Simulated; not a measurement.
**HgTe: the effect of functional**

HgTe:

```xyz
2
Lattice="0.0000 3.1587 3.1587 3.1587 0.0000 3.1587 3.1587 3.1587 0.0000" Properties=species:S:1:pos:R:3 pbc="T T T"
Hg    0.0000    0.0000    0.0000
Te    3.1587    3.1587    3.1587
```

Measurements of this composition are mostly on another form, of space group No. 216.

The cell isn't the ideal one: volume scaled by 0.98.

Alike in all runs:

- Program: an electronic-structure code
- Task: single point
- Potentials or basis: all-electron LAPW, scalar-relativistic
- Cutoff: 191 eV (chosen from the basis error)
- Basis error allowed: 0.001 eV/atom
- k mesh: 7 × 7 × 7
- Occupations: fermi-dirac, width 0.05 eV
- Spin: no spin polarisation

```csv
functional,pressure (GPa)
LDA,?
PBEsol,-6.0
r2SCAN,-4.4
```

Question: What does the run with functional LDA give?

Answer: Pressure -7.5 GPa.

Runs at the PBE level aren't shown here.

Wall times with 2 atoms in the input: PBEsol single point, 5.7 s; LDA single point, 6 s; r2SCAN single point, 8.3 s. They ran on one thread of AMD EPYC 7R43 (Zen 3). Each time covers all that its run computed. The hosts were shared, so the times are rough. The program was a development build.
